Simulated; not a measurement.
# TlPd₃: levels along high-symmetry lines

```
Tl Pd
1.0
    -2.07300    2.07300    3.74850
     2.07300   -2.07300    3.74850
     2.07300    2.07300   -3.74850
Tl Pd
1 3
Direct
  0.00000 0.00000 0.00000
  0.75000 0.25000 0.50000
  0.25000 0.75000 0.50000
  0.50000 0.50000 0.00000
```

Atoms are numbered in the order listed.

The geometry is COD entry 1522856, unchecked; take it as a test cell.

Spin polarisation is left out, and whether a magnetic state lies lower isn't shown here.

Spin–orbit coupling is left out, though it moves levels of the heavy atoms by tenths of an eV or more.

Level of theory: DFT, PBE, all-electron LAPW, scalar-relativistic.

Numerical set-up: a Γ-centred 12×12×12 k mesh, Fermi–Dirac smearing of 0.08 eV, basis error target 1 meV/atom, no spin polarisation.

Points in fractions of the reciprocal vectors of this cell: Γ (0, 0, 0), X (0, 0, 0.5), P (0.25, 0.25, 0.25), N (0, 0.5, 0), M (0.5, 0.5, -0.5), S (0.326, 0.674, -0.326), S0 (-0.326, 0.326, 0.326). The path joins them by straight lines in the order Γ–X–P–N–Γ–M–S–S0–Γ; legs that retrace an earlier one aren't tabulated. Energies are in eV from the Fermi level.

Problem. Metal or insulator at this level of theory?

Solution. No gap opens: metallic or semimetallic.

Problem. Tabulate bands 62 to 67, counted from the lowest band of the run, along the path.

Solution. 
```
k (1/Å)  point  band 62  band 63  band 64  band 65  band 66  band 67
   0.00      Γ    -0.80    -0.80    -0.33     2.54     3.61     5.80
   0.15           -0.99    -0.91    -0.36     2.91     3.32     5.29
   0.31           -1.15    -1.12    -0.43     2.91     3.78     4.27
   0.46           -1.34    -1.18    -0.50     2.61     3.15     3.72
   0.61           -1.43    -1.16    -0.55     2.04     2.31     2.54
   0.77           -1.53    -0.99    -0.59     1.00     1.40     1.79
   0.92           -1.50    -0.79    -0.61     0.07     0.36     1.15
   1.07      X    -0.88    -0.69    -0.62    -0.58    -0.38     0.86
   1.13           -0.89    -0.69    -0.59    -0.50    -0.39     0.86
   1.19           -0.92    -0.70    -0.60    -0.42    -0.29     0.85
   1.25           -0.97    -0.70    -0.61    -0.46    -0.07     0.82
   1.31           -1.04    -0.70    -0.63    -0.50     0.13     0.78
   1.37           -1.12    -0.70    -0.64    -0.53     0.30     0.73
   1.43           -1.22    -0.71    -0.66    -0.56     0.44     0.65
   1.49      P    -1.32    -0.71    -0.66    -0.56     0.56     0.56
   1.60           -1.23    -0.68    -0.65    -0.65     0.73     0.84
   1.71           -1.16    -0.87    -0.62    -0.59     1.23     1.48
   1.82           -1.13    -1.04    -0.61    -0.54     1.99     2.28
   1.92           -1.17    -1.15    -0.63    -0.43     2.94     3.08
   2.03           -1.28    -1.25    -0.61    -0.32     3.21     3.63
   2.14           -1.39    -1.39    -0.57    -0.24     2.97     3.84
   2.25      N    -1.48    -1.42    -0.55    -0.21     2.88     3.88
   2.37           -1.44    -1.24    -0.55     0.01     2.91     3.89
   2.50           -1.35    -1.13    -0.53     0.61     2.99     3.92
   2.62           -1.26    -1.08    -0.50     1.39     3.07     4.04
   2.74           -1.12    -1.05    -0.45     2.16     3.13     4.36
   2.87           -1.00    -0.97    -0.40     2.58     3.27     4.98
   2.99           -0.93    -0.85    -0.35     2.59     3.51     5.62
   3.11      Γ    -0.80    -0.80    -0.33     2.54     3.61     5.80
   3.23           -0.86    -0.86    -0.33     2.08     3.87     5.33
   3.35           -1.01    -0.87    -0.33     1.19     4.26     4.49
   3.47           -1.01    -0.79    -0.33     0.20     3.60     3.60
   3.59           -1.02    -0.69    -0.68    -0.33     2.71     2.71
   3.71           -1.16    -1.00    -0.61    -0.34     1.86     1.86
   3.83           -0.67    -0.67    -0.55    -0.34     1.10     1.10
   3.95      M    -0.54    -0.34    -0.32    -0.32     0.68     0.68
   4.03           -0.55    -0.43    -0.33    -0.32     0.55     0.82
   4.10           -0.62    -0.57    -0.35    -0.33     0.20     1.16
   4.18           -0.82    -0.59    -0.37    -0.33    -0.23     1.59
   4.25           -1.00    -0.68    -0.51    -0.37    -0.34     2.08
   4.33           -1.14    -0.96    -0.44    -0.35    -0.31     2.60
   4.40           -1.24    -1.18    -0.36    -0.31    -0.19     3.14
   4.48      S    -1.35    -1.31    -0.37    -0.13     0.00     3.70
   4.62           -1.41    -1.36    -0.41    -0.15     0.59     4.33
   4.75           -1.42    -1.42    -0.49    -0.19     1.51     5.18
   4.89           -1.48    -1.42    -0.54    -0.21     2.57     4.20
   5.03           -1.48    -1.42    -0.54    -0.21     2.57     4.20
   5.16           -1.42    -1.42    -0.49    -0.19     1.51     5.18
   5.30           -1.41    -1.36    -0.41    -0.15     0.59     4.33
   5.44     S0    -1.35    -1.31    -0.37    -0.13     0.00     3.70
   5.58           -1.39    -1.36    -0.39     0.31     0.52     4.76
   5.72           -1.42    -1.26    -0.41     0.83     1.23     5.78
   5.86           -1.44    -1.17    -0.42     1.41     2.16     5.65
   6.00           -1.33    -1.11    -0.43     2.03     3.27     4.61
   6.14           -1.07    -1.03    -0.41     2.69     3.60     4.62
   6.28           -0.98    -0.86    -0.36     2.86     3.32     5.80
   6.43      Γ    -0.80    -0.80    -0.33     2.54     3.61     5.80
```

The run behind this (4 atoms in its input) took 6.5 min of wall time on one thread of Arm Neoverse V2, with a peak memory of 1.8 GiB. Command: `dft run input.yaml --threads 1 --pin off --max-ram 4096MiB --backend cpu --events-out ev --progress --plain --runs-dir out`. The host was shared, and the program was a development build.
